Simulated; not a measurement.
The system is CrAgS2.

```
Ag Cr S
1.0
     1.74870    1.00961    6.82700
    -1.74870    1.00961    6.82700
     0.00000   -2.01922    6.82700
Ag Cr S
1 1 2
Direct
  0.84400 0.84400 0.84400
  0.00000 0.00000 0.00000
  0.26590 0.26590 0.26590
  0.72870 0.72870 0.72870
```

```yaml
Program: an electronic-structure code
Task: relaxation of cell and atoms
Functional: revPBE
Potentials_or_basis: built-in PAW
Cutoff: "420 eV (not typed: the program's choice for these potentials)"
k_mesh: 9 × 9 × 9
Occupations: fermi-dirac, width 0.05 eV
Spin: collinear spin, ferromagnetic start
Starting_moments: "[0.0, 3.0, 0.0, 0.0] μB"
```

At the start: volume 18.08 Å³/atom.

Task: How do energy, volume and symmetry change on relaxing?

Result: It ends after 6 steps and the volume is 19.01 Å³/atom (+5.1 %); space group R3m (No. 160, to 0.05 Å); moment 3.00 μB per cell.

Step by step:
| step | energy change (eV) | largest force (eV/Å) | volume (Å³) |
| --- | --- | --- | --- |
| 1 | 0.0000 | 0.5167 | 72.32 |
| 2 | -0.0511 | 0.1994 | 75.74 |
| 3 | -0.0568 | 0.0856 | 76.03 |
| 4 | -0.0575 | 0.0272 | 76.02 |
| 5 | -0.0576 | 0.0034 | 76.03 |
| 6 | -0.0587 | 0.0034 | 76.03 |

Final structure:
```xyz
4
Lattice="1.7902 1.0336 6.8481 -1.7902 1.0336 6.8481 0.0000 -2.0672 6.8481" Properties=species:S:1:pos:R:3 pbc="T T T"
Ag    0.0000    0.0000   17.3718
Cr    0.0000    0.0000   -0.0143
S     0.0000    0.0000    5.4942
S     0.0000    0.0000   14.9213
```

Caveat: the plane-wave basis is chosen anew once the cell has moved, so the energies of steps on either side of that aren't comparable; a cell with one magnetic atom can't hold antiferromagnetic order, which such compounds often take; the PAW data sets come from PBE, with cores solved anew for the run's functional, which leaves a small shift of forces and pressure.

The revPBE cell relaxation behind this (4 atoms in its input) took 77 s (wall time) on 2 threads of Intel Xeon Platinum 8488C (Sapphire Rapids), with a peak memory of 0.65 GiB. Launch command: `dft run input.yaml --threads 2 --pin off --max-ram 5632MiB --backend cpu --events-out ev --progress --plain --runs-dir out`. The host was shared with other jobs. The program was a development build.
